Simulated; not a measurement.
**FeI2**

Method: PBE, scalar-relativistic; collinear spin; PAW, 420 eV, Γ-centred 10×10×6 mesh, 0.05 eV Gaussian smearing. The datasets are the program's generated set soft_2.

```
Fe I
1.0
     4.02321    0.00000    0.00000
    -2.01160    3.48420    0.00000
     0.00000    0.00000    7.75760
Fe I
1 2
Direct
  0.00000 0.00000 0.00000
  0.33333 0.66667 0.20757
  0.66667 0.33333 0.79243
```

The chain of runs began from a cell as deposited in COD, expanded in volume. Of that entry: the entry's cell lengths or inner coordinates differ somewhat from later room-temperature determinations. The relaxation kept the space group but changed the cell's proportions, one axis by 10 % at equal volume, so the results may not describe the measured structure. The database's entry of this formula in the relaxed cell's space group, P-3m1, has axes of 4.040 × 4.040 × 6.750 Å and 31.80 Å³/atom (1963), the relaxed one 4.023 × 4.023 × 7.758 Å and 36.25.

Magnetic state: ferromagnetic, site spin moments Fe 3.44; I 0.16 μB.

The cell has space group P-3m1 (read at 0.01 Å). In it the stress is -0.01, -0.01, 0.01, 0.00, 0.00, 0.00 GPa and the largest force component 0.003 eV/Å. Each change below starts from this cell, without further relaxation. Stress is in GPa, positive in compression, in the order xx, yy, zz, yz, xz, xy; energies are counted from the cell above and are free energies with the smearing's entropy, which match forces and stress in a metal.

Q: What happens when atom 3 (I) is moved by 0.02 Å along z?

A: The energy changes by 0.9 meV per cell, and the force on it along the shift is -0.089 eV/Å (−F/u = 4.43 eV/Å²). Stress: 0.12, 0.12, 0.28, 0.00, 0.00, 0.00.
```
atom  Fx (eV/Å)     Fy      Fz
 Fe1      0.000  0.000   0.053
  I2      0.000  0.000   0.035
  I3      0.000  0.000  -0.089
```

Q: One atom was moved along a Cartesian axis, and these forces appeared. Which atom, and about how far?
```
atom  Fx (eV/Å)     Fy      Fz
 Fe1      0.000  0.000  -0.624
  I2      0.000  0.000   0.334
  I3      0.000  0.000   0.291
```

A: Atom 1 (Fe) is moved by 0.12 Å along z; the energy changes by 37.7 meV per cell.

Q: A single strain component, atoms carried along, gave the stress -0.01, -0.01, 0.01, 0.00, -0.13, 0.01. Which component, and about how large?

A: An engineering strain of 1 % in xz; the energy changes by 0.5 meV per cell.

Q: What stress follows from an engineering strain of -1 % in xz, atoms carried along?

A: -0.01, -0.01, 0.01, 0.00, 0.13, -0.01 GPa; the energy changes by 0.5 meV per cell.
```tsv
atom	Fx (eV/Å)	Fy	Fz
Fe1	0.000	0.000	0.000
I2	0.028	0.000	0.004
I3	-0.028	0.000	-0.004
```
The change of the stress over the strain gives a clamped-atom stiffness of about 13.5 GPa for this component.

Q: All atoms and the cell are disturbed at random:
```
CELL_PARAMETERS angstrom
4.08479 -0.03638 0.01777
-2.07391 3.44439 0.00777
0.03427 0.03707 7.79193
ATOMIC_POSITIONS crystal
Fe 0.00526 0.99117 0.00088
I 0.35645 0.67829 0.20864
I 0.63829 0.33054 0.79048
```
Give the energy change, the stress and the forces.

A: 32.1 meV per cell; stress -0.27, 0.44, -0.18, -0.37, -0.76, 0.31 GPa. Spin moments: Fe 3.42; I 0.15 μB.
```
atom  Fx (eV/Å)      Fy      Fz
 Fe1     -0.089   0.050   0.025
  I2     -0.116  -0.103  -0.047
  I3      0.205   0.053   0.022
```

For elements this heavy, spin–orbit coupling would shift levels and gaps; it isn't included here. Site moments are of spin, integrated over atomic spheres. The structure is built of weakly bound layers, and this functional has no dispersion term, so their spacing and all that hangs on it (volume, the soft elastic constants, low modes, dielectric constants) are poorly given. Compounds of this kind are often insulators, Mott or charge-transfer ones with an open 3d shell, so the metal found may come from the functional, which lacks a U or exact exchange, or from the structure.

The iron moment of 3.44 μB, with a small parallel moment on iodine, points to high-spin Fe(II), d⁶, whose spin density is partly delocalised onto the ligands through Fe 3d–I 5p covalency. The in-plane axis stays close to the database value while the stacking axis is much longer, as expected when Fe–I bonds fix the former and only weak contacts between iodine sheets the latter.

The same contrast shapes the shear response. Carrying the atoms along with an xz strain shears the bonded slabs as well as the gaps, and the opposite forces on the two iodine sheets act to undo the distortion within the slab. Internal relaxation would therefore shift shear into the gap and lower the stiffness below the clamped 13.5 GPa. When iron is displaced along z, the iodine it approaches feels the larger force, a sign of anharmonicity from bonds that stiffen on compression. With only ferromagnetic alignment computed, the results don't address the antiferromagnetic order known for FeI2 at low temperature.

Run times: 6 timed runs behind this (inputs of 3 atoms) took 12 s to 1.8 min of wall time each (median 33 s), on 4 threads of Intel Xeon Platinum 8488C (Sapphire Rapids). Launch command: `dft run input.yaml --threads 4 --pin off --max-ram 7168MiB --backend cpu --events-out ev --progress --plain --runs-dir out`. The hosts were shared, and the program was a development build.
